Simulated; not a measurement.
LiSn from LDA upwards

The starting cell is an entry of the Crystallography Open Database (1973):

```
Li Sn
1.0
     5.17000    0.00000    0.00000
     0.00000    3.18000    0.00000
    -1.93794    0.00000    7.49346
Li Sn
3 3
Direct
  0.26300 0.50000 0.33600
  0.73700 0.50000 0.66400
  0.50000 0.50000 0.00000
  0.23400 0.00000 0.66000
  0.76600 0.00000 0.34000
  0.00000 0.00000 0.00000
```

Atoms and cell were relaxed at zero pressure with plane-wave PAW DFT (one set of PAW datasets, made under PBE, for all functionals; 420 eV; 5×7×3 Γ-centred mesh, fermi-dirac occupations of width 0.100 eV; no spin polarisation, no spin-orbit coupling, no dispersion correction), keeping the symmetry (P2/m, No. 10).

What cells and energies do LDA, PBEsol, PBE give?

The relaxed conventional cells:

| functional | a (Å) | b (Å) | c (Å) | β (°) | volume (Å³/atom) | formation energy (eV/atom) |
| --- | --- | --- | --- | --- | --- | --- |
| LDA | 5.046 | 3.160 | 7.511 | 105.29 | 19.26 | -0.394 |
| PBEsol | 5.127 | 3.194 | 7.618 | 105.00 | 20.08 | -0.366 |
| PBE | 5.182 | 3.250 | 7.732 | 105.29 | 20.93 | -0.338 |
| the entry | 5.170 | 3.180 | 7.740 | 104.50 | 20.53 | – |

LDA gives the smallest volume and PBE the largest, 8.7 % more, the usual order, since LDA overbinds and PBE's gradient terms loosen the lattice. Against the entry's volume: LDA -6.2 %, PBEsol -2.2 %, PBE +2.0 %; PBE and PBEsol come about as near. The formation energies span 0.06 eV an atom, lowest under LDA.

Caveats: each relaxation keeps the start's symmetry, so a distorted cell may lie lower; computed cells are at 0 K with fixed nuclei, while the entry holds thermal expansion, often some tenths of a per cent in volume and more in soft crystals; formation energies are at zero smearing against the elements' usual phases under the same functional, gases as free molecules, uncorrected.

Time and hardware: 4 timed runs behind this (inputs of 6 atoms) took 22 to 31 s of wall time each, on 2 threads of Arm Neoverse V2. Launch command: `dft run input.yaml --threads 2 --pin off --max-ram 5632MiB --backend cpu --events-out ev --progress --plain --runs-dir out`. The hosts were shared, and the program was a development build.
